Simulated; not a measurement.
The system is CuTe.

```xyz
4
Lattice="3.1550 0.0000 0.0000 0.0000 4.0920 0.0000 0.0000 0.0000 6.9560" Properties=species:S:1:pos:R:3 pbc="T T T"
Te    1.5775    2.0460    5.4166
Te    0.0000    0.0000    1.5394
Cu    1.5775    0.0000    3.8070
Cu    0.0000    2.0460    3.1490
```

Base run:

| Property | Result |
| --- | --- |
| Program | unnamed code |
| Functional | PBEsol |
| Potentials or basis | all-electron LAPW, scalar-relativistic |
| Cutoff | 269 eV (chosen from the basis error) |
| Basis error allowed | 0.002 eV/atom |
| k mesh | 8 × 7 × 4 |
| Occupations | fermi-dirac, width 0.05 eV |
| Spin | no spin polarisation |
| Hubbard terms | Cu d U = 4 eV |

Its results: band gap on the k mesh none (metal or under the smearing width); pressure -2.1 GPa; largest force 0.137 eV/Å.

Q: The run is repeated on the same cell with these changes: hubbard terms from Cu d U = 4 eV to none. What comes out?

A: Band gap on the k mesh none (metal or under the smearing width); pressure -2.7 GPa; largest force 0.281 eV/Å.

Caveats: this functional lacks dispersion, which binds the layers, so the pressure and a relaxed spacing across them are unreliable; U is the effective U less J, on atomic orbitals that reach past the spheres (some runs); U without spin polarisation on a metal has little footing (some runs); the U is typed as a test and isn't derived for this compound (some runs).

Timing: of two timed runs behind this (inputs of 4 atoms), the shorter took 75 s of wall time and the longer 89 s, on 2 threads of Intel Xeon at 2.5 GHz (Skylake/Cascade Lake). Launch command: `dft run input.yaml --threads 2 --pin off --max-ram 8192MiB --backend cpu --events-out ev --progress --plain --runs-dir out`. The hosts were shared, and the program was a development build.
